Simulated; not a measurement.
Zone-centre phonons of Ta2C: input and output

All numbers below come from DFT PBE, scalar-relativistic, plane waves, PAW.

Launched with:
```bash
dft run input.yaml --threads 1 --pin off --max-ram 3072MiB --backend cpu --events-out ev --progress --plain --runs-dir out
```

Input (bare energies are in eV):
```yaml
crystal:
  lattice:
    - [3.1228612152, 0.0, 0.0]
    - [-1.5614306076, 2.7044771449, 0.0]
    - [0.0, 0.0, 4.9608375678]
  atoms:
    - { symbol: Ta, position: [0.3333333333, 0.6666666667, 0.2526335265] }
    - { symbol: Ta, position: [0.6666666667, 0.3333333333, 0.7473664735] }
    - { symbol: C, position: [0.0, 0.0, 0.0] }
basis:
  ecutwfc: 420
kpoints:
  mp_grid: { grid: [18, 18, 8] }
hamiltonian:
  xc: pbe
scf:
  occupations: { method: fermi_dirac, width: 0.15 }
output:
  eigenvalues: true
phonons:
  method: dfpt
  eigenvectors: true
```

Results section of the output:
```
--- Phonons (Γ-DFPT): 4 representative perturbations + reference, on 695 of 2592 k-points (Σ response iterations 12) ---
  k mesh reduced under 2 symmetry operations, with k and −k counted as one. Each operation leaves every solved perturbation unchanged. A smaller set is not used because it would not reduce the number of displacements ...
  ASR residual: 5.356e-4 → 0.000e0 eV/Å²; symmetrization residual: 1.069e-6 eV/Å²
  ASR residual per site (eV/Å²): 5.36e-4 5.36e-4 6.89e-5
  Γ frequencies (cm⁻¹): 0.00 0.00 0.00 124.07 124.07 212.03 625.11 644.67 644.67
  non-analytic LO–TO correction: not included (Born effective charges unavailable; polar crystals: no LO–TO splitting at Γ)
```

Time: 3.1 min on 1 thread of Arm Neoverse V2, on a shared host, peak memory 1.8 GiB.

In a metal, frequencies and elastic constants depend on the k mesh and the smearing, soft modes and shear constants most. Spin–orbit coupling is left out, which can shift energies with elements as heavy as these.